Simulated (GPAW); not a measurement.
# CdTe (P6_3mc) in GPAW: single point with PBE

Aim: the single point of CdTe with PBE.

Everything below comes from runs of GPAW 26.7.0. Logs are shortened: lines on timing, memory, paths and dates and some standing lists are left out, and cuts for length are marked. The log counts tension as positive stress, the text compression.

**1. Starting point**

It takes space group P6_3mc (No. 186, hexagonal). Conventional cell: a = 4.633 Å, b = 4.633 Å, c = 7.602 Å, α = 90.00°, β = 90.00°, γ = 120.00°. Te (site symmetry 3m) is surrounded by 4 Cd at 2.84 to 2.85 Å. Cd (site symmetry 3m) has 4 Te at 2.84 to 2.85 Å as nearest neighbours.

Measurements of this composition are mostly on another form, of space group No. 216.

**2. Single point, PBE**

Input file run.py:

```python
from ase import Atoms
from ase.dft.bandgap import bandgap
from ase.io import write
from ase.units import GPa
from gpaw import GPAW, PW

atoms = Atoms(['Te', 'Te', 'Cd', 'Cd'],
              cell=[[4.6332671542, 0.0, 0.0],
                    [-2.3166335771, 4.012527058, 0.0],
                    [0.0, 0.0, 7.60243218]],
              scaled_positions=[[0.6666666667, 0.3333333333, 0.87463544],
                                [0.3333333333, 0.6666666667, 0.37463544],
                                [0.6666666667, 0.3333333333, 0.50036456],
                                [0.3333333333, 0.6666666667, 0.00036456]],
              pbc=True)

calc = GPAW(mode=PW(450),
            xc='PBE',
            kpts={'size': (6, 6, 3), 'gamma': True},
            occupations={'name': 'fermi-dirac', 'width': 0.05},
            nbands=31,
            maxiter=120,
            txt='gpaw.txt')
atoms.calc = calc
energy = atoms.get_potential_energy()
forces = atoms.get_forces()
stress = atoms.get_stress()
calc.write('gs.gpw')
write('result.traj', atoms)
print(f'Energy: {energy:.6f} eV')
print('Forces (eV/A):')
print(forces.round(4))
print('Stress (GPa):', (stress / GPa).round(3))
print('Fermi level:', round(calc.get_fermi_level(), 4), 'eV')
print(f'Gap: {bandgap(calc)[0]:.4f} eV, direct: {bandgap(calc, direct=True)[0]:.4f} eV')
```

Potentials or basis: GPAW PAW data sets (gpaw-data 1.2.1), pw.

Command:

```console
$ OMP_NUM_THREADS=1 python run.py
```

gpaw.txt:

```text
__  _  _
 | _ |_)|_||  |
 |__||  | ||/\| - 26.7.0

Input parameters:
  mode=PW(ecut=450.00000000000006),
  kpts=MonkhorstPack(size=(6, 6, 3), gamma=True),
  maxiter=120,
  nbands=31,
  occupations=Occupations(name='fermi-dirac', width=0.05),
  xc=XC(name='PBE')

Diagonalizing LCAO Hamiltonian
Converting LCAO to pw mode

             Te

        Te   Cd

        Cd

Atoms  # Å, Bohr magnetons
|   | symbol |         x |        y |        z |    initial magnetic moments |
|---|--------|-----------|----------|----------|-----------------------------|
| 0 |     Te |  2.316634 | 1.337509 | 6.649357 | ( 0.0000,  0.0000,  0.0000) |
| 1 |     Te | -0.000000 | 2.675018 | 2.848141 | ( 0.0000,  0.0000,  0.0000) |
| 2 |     Cd |  2.316634 | 1.337509 | 3.803988 | ( 0.0000,  0.0000,  0.0000) |
| 3 |     Cd | -0.000000 | 2.675018 | 0.002772 | ( 0.0000,  0.0000,  0.0000) |

Unit cell  # Å
| periodic |         x |        y |        z |  lengths |     angles |
|----------|-----------|----------|----------|----------|------------|
|      yes |  4.633267 | 0.000000 | 0.000000 | 4.633267 |  90.000000 |
|      yes | -2.316634 | 4.012527 | 0.000000 | 4.633267 |  90.000000 |
|      yes |  0.000000 | 0.000000 | 7.602432 | 7.602432 | 120.000000 |

Number of symmetries: 6
Symmetry operations  # r_c * U_cc + t_c -> r_c
|   | kind |            matrix            |
|---|------|------------------------------|
| 0 |  σ   |  1, 1, 0,  0,-1, 0,  0, 0, 1 |
| 1 |  E   |  1, 0, 0,  0, 1, 0,  0, 0, 1 |
| 2 |  C3  |  0, 1, 0, -1,-1, 0,  0, 0, 1 |
| 3 |  σ   |  0,-1, 0, -1, 0, 0,  0, 0, 1 |
| 4 |  σ   | -1, 0, 0,  1, 1, 0,  0, 0, 1 |
| 5 |  C3  | -1,-1, 0,  1, 0, 0,  0, 0, 1 |

BZ-sampling:
  Number of BZ points: 108
  Number of IBZ points: 17

  Monkhorst-Pack size: [6, 6, 3]
  Monkhorst-Pack shift: [0.08333333333333333, 0.08333333333333333, 0.0]

K-points  # in reciprocal-cell coordinates
|     |                                coordinates |     weight |
|-----|--------------------------------------------|------------|
|   0 | (  0.00000000,   0.00000000,   0.00000000) | 0.00925926 |
|   1 | (  0.00000000,   0.00000000,   0.33333333) | 0.01851852 |
|   2 | (  0.16666667,   0.00000000,  -0.33333333) | 0.05555556 |
|   3 | (  0.16666667,   0.00000000,   0.00000000) | 0.05555556 |
|   4 | (  0.16666667,   0.00000000,   0.33333333) | 0.05555556 |
|   5 | (  0.33333333,  -0.16666667,   0.00000000) | 0.05555556 |
|   6 | (  0.33333333,  -0.16666667,   0.33333333) | 0.11111111 |
|   7 | (  0.33333333,   0.00000000,  -0.33333333) | 0.05555556 |
|   8 | (  0.33333333,   0.00000000,   0.00000000) | 0.05555556 |
|   9 | (  0.33333333,   0.00000000,   0.33333333) | 0.05555556 |
| ... |                                            |            |
|  16 | (  0.50000000,   0.50000000,   0.33333333) | 0.05555556 |

Plane wave coefficients: 3075
Cutoff: 450.00000000000006 eV

Spin-components: 1 (collinear spins)
Bands:           31
Projectors:      22
Spin-degeneracy: 2
Datatype:        complex128

Parallelization:
  kpt:    1
  domain: 1
  band:   1

Density:
  Valence electrons: 36.0
  Components: 1
  Grid points: [24 24 40]
  Charge: 0.0  # |e|

Potential:
  Grid points: [24 24 40]

species:
  Te:
    name:    Tellurium
    Z:       52.0
    valence: 6
    core:    46
    charge:  0.0  # [|e|]
    compensation charges:
      type: gauss
      rc: 0.36  # [Å]
      lmax: 2
    cutoffs:
      filter: 2.09  # [Å]
      core: 3.17  # [Å]
    projectors
    | kind |    occ | energy [eV] | rcut [Å] |
    |------|--------|-------------|----------|
    |   5s |  2.000 |     -15.089 |    1.180 |
    |   5p |  4.000 |      -5.955 |    1.196 |
    |    s |        |      12.123 |    1.180 |
    |    p |        |      21.256 |    1.196 |
    |    d |        |       0.000 |    1.238 |

    Using partial waves for Te as LCAO basis

  Cd:
    name:    Cadmium
    Z:       48.0
    valence: 12
    core:    36
    charge:  0.0  # [|e|]
    compensation charges:
      type: gauss
      rc: 0.38  # [Å]
      lmax: 2
    cutoffs:
      filter: 2.12  # [Å]
      core: 2.62  # [Å]
    projectors
    | kind |    occ | energy [eV] | rcut [Å] |
    |------|--------|-------------|----------|
    |   5s |  2.000 |      -5.655 |    1.191 |
    |   5p |  0.000 |      -1.186 |    1.228 |
    |   4d | 10.000 |     -11.739 |    1.164 |
    |    s |        |      21.556 |    1.191 |
    |    p |        |      26.026 |    1.228 |
    |    d |        |      15.473 |    1.164 |

    Using partial waves for Cd as LCAO basis

Reference energy: -673927.603541  # eV

eigensolver:
  PPCG
  Converge bands: occupied
  niter=2

density mixing:
  MSR1-Mixer
  Pratt-step length: 0.05
  Maximum mixing coefficient: 0.75
  Old densities: 10
  SVD Regularization: 0.005
  Good broyden scale: 1.0
  Trust region scale: 1.0
  Backstep threshold: 4.0
  History deletion threshold: 6.0
  Fourier metric: weight=20.0, sigma=0.015

occupation numbers:
  Fermi-Dirac:
    width: 0.0500  # eV

poisson solver:
  ecut: 3600.0000000000005  # eV

xc functional:
  name: PBE with 2 nearest neighbor stencil

convergence criteria:
- Maximum [total energy] change in last 3 cyles: 0.0005 eV / valence electron
- Maximum integral of absolute [dens]ity change: 0.0001 electrons / valence electron
- Maximum integral of absolute [eigenst]ate change: 4e-08 eV^2 / valence electron
maximum number of iterations: 120

SCF iterations
|iter     | |      energy | eigst |  dens |
|---------|-|-------------|-------|-------|
|iter:   1| |  -10.504222 | -0.48 |       |
|iter:   2| |  -10.411804 | -2.34 | -1.25 |
|iter:   3| |  -10.058251 | -1.63 | -1.29 |
|iter:   4| |  -10.057101 | -3.32 | -1.79 |
|iter:   5| |  -10.056410c| -3.74 | -2.26 |
|iter:   6| |  -10.056506c| -5.41 | -2.94 |
|iter:   7| |  -10.056517c| -6.47 | -3.49 |
|iter:   8| |  -10.056516c| -7.18 | -4.22c|
|iter:   9| |  -10.056516c| -7.55c| -4.63c|

Converged in 9 steps
Energy contributions relative to reference atoms: (reference = -673927.603541)

Energy contributions:
  Kinetic:          34.224434
  Coulomb:         -31.811521
  Zero:              0.593432
  External:          0.000000
  Xc:              -13.062849
  Entropy:          -0.000024
  Spinorbit:         0.000000
  ----------------------------
  Free energy:     -10.056528
  Extrapolated:    -10.056516

dipole moment: (-0.000073, -0.000135, -19.826880)  # |e|*Ang

Fermi level: 3.736
Eigenvalues  # (at kpt = [0.000, 0.000, 0.000])
| band index |      eig [eV] | occ [0-2] |
|------------|---------------|-----------|
|          0 |        -7.605 |     2.000 |
|        ... |               |           |
|         10 |        -4.517 |     2.000 |
|         11 |        -4.208 |     2.000 |
|         12 |        -0.875 |     2.000 |
|         13 |         2.620 |     2.000 |
|         14 |         2.620 |     2.000 |
|         15 |         3.298 |     2.000 |
[... 8 lines left out ...]
|         24 |         9.067 |     0.000 |
|         25 |        10.685 |     0.000 |
|        ... |               |           |
|         30 |        12.456 |     0.000 |

Gap: 0.690 eV
Transition (v -> c):
  (s=0, k=0, n=17, [0.00, 0.00, 0.00]) -> (s=0, k=0, n=18, [0.00, 0.00, 0.00])
No difference between direct/indirect transitions

Forces  # eV/Ang
|        x |       y |        z |
|----------|---------|----------|
|  0.00000 | 0.00000 | -0.00031 |  # Te   0
| -0.00000 | 0.00000 | -0.00045 |  # Te   1
|  0.00000 | 0.00000 |  0.00018 |  # Cd   2
| -0.00000 | 0.00000 |  0.00067 |  # Cd   3

Stress tensor  # eV/Ang^3
|         x |         y |         z |
|-----------|-----------|-----------|
| -0.000217 | -0.000000 |  0.000000 |
| -0.000000 | -0.000217 |  0.000000 |
|  0.000000 |  0.000000 | -0.000189 |

# Writing to gs.gpw (mode='')
```

Run time: 53 s. Hardware: 1 thread of Intel Xeon at 2.50GHz (Skylake/Cascade Lake), shared host; peak memory 0.2 GiB.

Results:

* Free energy: -10.0565 eV
* Pressure: 0.0 GPa
* Band gap on the k mesh: 0.69 eV, direct

Levels at points of the mesh, in eV from the valence-band top:
```csv
k point,band 16,band 17,band 18,band 19,band 20,band 21
"(0.00, 0.00, 0.00)",-0.07,0.00,0.00,0.69,1.62,4.55
"(0.50, 0.50, 0.00)",-1.76,-1.34,-0.74,2.48,2.62,4.12
```

Caveat: the cutoff is short for stress and forces, so pressures can be off by a GPa or more; spin-orbit coupling is left out, which moves the levels of the heavy elements.
